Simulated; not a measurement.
**What a change of settings does to a run on CuI**

The cell is COD entry 9008867, as deposited and not checked against the literature; nothing was relaxed.

First run: DFT, PBE, PAW with the program's default frozen-core files, scalar-relativistic.

Command: `dft run input.yaml --threads 1 --pin off --max-ram 3072MiB --backend cpu --events-out ev --progress --plain --runs-dir out` The run took about 100 s on 1 thread of a shared machine.

```yaml
crystal:
  lattice:
    - [4.3100002207, 0.0, 0.0]
    - [-2.1550001104, 3.7325696814, 0.0]
    - [0.0, 0.0, 7.09]
  atoms:
    - { symbol: Cu, position: [0.3333333333, 0.6666666667, 0.0] }
    - { symbol: Cu, position: [0.6666666667, 0.3333333333, 0.5] }
    - { symbol: I, position: [0.3333333333, 0.6666666667, 0.385] }
    - { symbol: I, position: [0.6666666667, 0.3333333333, 0.885] }
kpoints:
  mp_grid: { grid: [11, 11, 6] }
  band_path:
    path:
      - [0.0, 0.0, 0.0]
      - [0.5, 0.0, 0.0]
      - [0.3333333333, 0.3333333333, 0.0]
      - [0.0, 0.0, 0.0]
      - [0.0, 0.0, 0.5]
      - [0.5, 0.0, 0.5]
      - [0.3333333333, 0.3333333333, 0.5]
      - [0.0, 0.0, 0.5]
      - [0.5, 0.0, 0.5]
    npoints: 8
scf:
  occupations: { method: fermi_dirac, width: 0.03 }
hamiltonian:
  xc: pbe
  pseudopotentials: { kind: paw }
output:
  forces: true
  stress: true
  eigenvalues: true
  efg: { contact_densities: true }
  populations: true
  bader: true
  dos: { projected: true, de: 0.2, e_range: [-14, 8] }
  write_density: true
  write_potential: true
  elf: true
  volumetric_format: npy
```

Result: converged; pressure -0.42 GPa; largest force 0.146 eV/Å; gap on the k mesh 1.10 eV (the mesh can miss the band edges); 8 SCF iterations.

Spin–orbit coupling is left out, though it moves levels of the heavy atoms by tenths of an eV or more.

The input is then changed:

```diff
@@ -34,9 +34,4 @@
   efg: { contact_densities: true }
   populations: true
-  bader: true
-  dos: { projected: true, de: 0.2, e_range: [-14, 8] }
-  write_density: true
-  write_potential: true
-  elf: true
-  volumetric_format: npy
+accuracy: medium
```

Question: What does the second run give?

Answer: It converged; energy at zero smearing 0.0 meV/atom from the first run; pressure -0.42 GPa; largest force 0.146 eV/Å; gap on the k mesh 1.10 eV (the mesh can miss the band edges); 8 SCF iterations.
